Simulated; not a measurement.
Input for the program (plane-wave DFT, PAW):

```yaml
crystal:
  lattice:
    - [3.9488177481, 0.0, 0.0]
    - [-1.9744088741, 3.4197764848, 0.0]
    - [0.0, 0.0, 5.1207442]
  atoms:
    - { symbol: Ba, position: [0.0, 0.0, 0.0] }
    - { symbol: Si, position: [0.3333333333, 0.6666666667, 0.4549783278] }
    - { symbol: Si, position: [0.6666666667, 0.3333333333, 0.5450216722] }
basis:
  ecutwfc: 420
kpoints:
  mp_grid: { grid: [12, 12, 8] }
hamiltonian:
  xc: pbe
scf:
  occupations: { method: gaussian, width: 0.1 }
output:
  forces: true
  stress: true
  eigenvalues: true
  populations: true
```

It can be run as
```bash
dft run input.yaml --threads 1 --pin off --backend cpu --events-out ev --progress --plain --runs-dir out  # memory cap (--max-ram) not shown
```

The calculation used an electronic-structure code, DFT PBE, scalar-relativistic, plane waves, PAW.

Abridged output (final results; tables in files aren't shown):

```
SCF 1 converged in 7 iterations: F = -7222.119137 eV  dr2 = 5.92e-9
SCF converged after 7 iterations
Free energy (F): -7222.119137 eV
Harris-Foulkes:  -7222.119137 eV  (|F-HF|=3.85e-9)
Internal energy: -7222.113520 eV  (E = F + TS)
E sigma→0 (E₀):  -7222.116329 eV
Entropy (-TS):   -0.005617 eV (-1.872 meV/atom)
Fermi energy:    9.897012 eV
--- Per-component energies (eV) ---
  E_band       = -1.285334
  E_kinetic    = 254.249088
  E_local      = -256.293795  (includes V_loc(G=0)·N_el)
  E_nonlocal   = 109.498822
  E_hartree    = 82.481742
  E_xc         = -281.116322
  E_vxc        = -232.847781  (∫ρ·V_xc dr)
  E_paw        = -6251.592940  (= ΣΔE_a)
  E_vpaw       = -40.856430  (= ΣTr[D̂ρ^β])
  E_aug_tail   = 0.000011  (compensation charges beyond the density's cutoff)
  E_ewald      = -879.340125
  E_smearing   = -0.005617  (= −TS)
--- Forces (eV/Å), atoms counted from 1 ---
  atom   1  Ba     0.00000000     0.00000000     0.00000000
  atom   2  Si     0.00000000     0.00000000    -0.18887032
  atom   3  Si     0.00000000     0.00000000     0.18887032
--- Stress (GPa, compression-positive) ---
        7.317785       0.000000       0.000000
        0.000000       7.317785       0.000000
        0.000000       0.000000       4.532754
  P = ⅓ Tr σ = 6.3894 GPa (63.894 kbar)
--- Band table (eV; the first three rows and the last of 131) ---
  k-point 0: bands = ["-17.6935", "-3.2970", "-2.4654", "-2.4654", "-1.6615", "7.2564", "7.7228", "7.7228", "8.9771", "10.2496", "11.7738", "11.7738", "13.5329"]
  k-point 1: bands = ["-17.6925", "-3.4694", "-2.4636", "-2.4636", "-1.4022", "6.8502", "7.7487", "7.7487", "9.3475", "10.2898", "11.5371", "11.5371", "13.2524"]
  k-point 2: bands = ["-17.6901", "-3.7724", "-2.4592", "-2.4592", "-0.8702", "6.1188", "7.8145", "7.8145", "10.0334", "10.4056", "11.1206", "11.1206", "12.7369"]
  k-point 130: bands = ["-17.5356", "-3.3057", "-3.3057", "-3.1138", "1.3060", "1.3060", "5.4862", "8.6365", "8.6365", "12.0984", "13.5677", "13.5677", "14.2356"]
--- Löwdin populations: 3 sites ---
  site symbol q [e]
     0     Ba      8.3010
     1     Si      4.5531
     2     Si      4.5531
  spilling = 0.032936 (of n_electrons = 18.000000)
```

The run converged.

The PBE single point behind this (3 atoms in its input) took 12 s (wall time) on one thread (processor not recorded). The program was a development build.
